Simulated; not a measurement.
SrZrO₃, space group P4mm: relaxations under a series of pressures, run with the Python package of the program (0.2.0).

Script `compress_srzro3.py`:
```python
"""Volume and enthalpy of SrZrO3 against pressure."""

import dft as az
import numpy as np
import pandas as pd

def edges_and_angles(cell):
    cell = np.asarray(cell)
    a, b, c = np.linalg.norm(cell, axis=1)
    cosines = cell[1] @ cell[2] / (b * c), cell[0] @ cell[2] / (a * c), cell[0] @ cell[1] / (a * b)
    return (a, b, c, *np.degrees(np.arccos(cosines)))


def main() -> None:
    vectors = np.array([
        [4.176861, 0.0, 0.0],
        [0.0, 4.176861, 0.0],
        [0.0, 0.0, 4.274988],
    ])
    structure = (
        az.Lattice.of(vectors)
        .atom("Sr", [0.5, 0.5, 0.558984])
        .atom("Zr", [0.0, 0.0, 0.004599])
        .atom("O", [0.0, 0.0, 0.479002])
        .atom("O", [0.5, 0.0, 0.950708])
        .atom("O", [0.0, 0.5, 0.950708])
    )

    base = structure.calculation()
    base = base.kpoints(6)
    base = base.functional(az.Functional.PBESOL)
    base = base.pseudopotentials("paw").occupations(az.OccupationsMethod.FIXED)

    # H = F + PV, with 1 GPa A^3 = 1/160.21766 eV
    rows = []
    for pressure in [0, 10, 20, 30, 40]:
        res = base.relax(cell=True, pressure=pressure, max_steps=60).run(threads=1)
        cell = res.lattice.cell_ang
        n_atoms = len(res.lattice.sites)
        volume = abs(np.linalg.det(cell)) / n_atoms
        enthalpy = res.report["free_energy_ev"] / n_atoms + pressure * volume / 160.21766
        rows.append((pressure, volume, enthalpy, *edges_and_angles(cell)))
        print(f"{pressure} GPa done: {volume:.4f} A^3/atom")

    table = pd.DataFrame(rows, columns=["P_GPa", "V_A3_atom", "H_eV_atom", "a", "b", "c", "alpha", "beta", "gamma"])
    print(table.round(4).to_string(index=False))
    p, v = np.array([row[0] for row in rows], float), np.array([row[1] for row in rows])
    print("mean bulk modulus between rows (GPa):", np.round(-np.diff(p) / np.diff(np.log(v)), 1))


if __name__ == "__main__":
    main()
```

Its results, one of them left out:

| P (GPa) | relaxed V (Å³/atom) |
| --- | --- |
| 0 | 14.171 |
| 10 | 13.358 |
| 20 | ? |
| 30 | 12.227 |
| 40 | 11.776 |

What volume does the cell relax to at 20 GPa?

Murnaghan's form V = V0 (1 + B' P / B0)^(-1/B') through the 4 rows shown gives V0 = 14.166 Å³, B0 = 155.7 GPa and B' = 3.42, and so 12.735 Å³ an atom at 20 GPa. The run gave 12.741 Å³, 0.04 % away.

The run is spin-unpolarised. At a fixed pressure a relaxation lowers the enthalpy F + PV, while F alone can rise. The structure comes from a database of computed cells and needn't be a stable or known phase. Symmetry holds the cell in this phase, whether or not it is the stable one at each pressure. Wall time of the script: 6.4 min on 1 thread of Arm Neoverse V1 (shared host), peak memory 0.53 GiB.
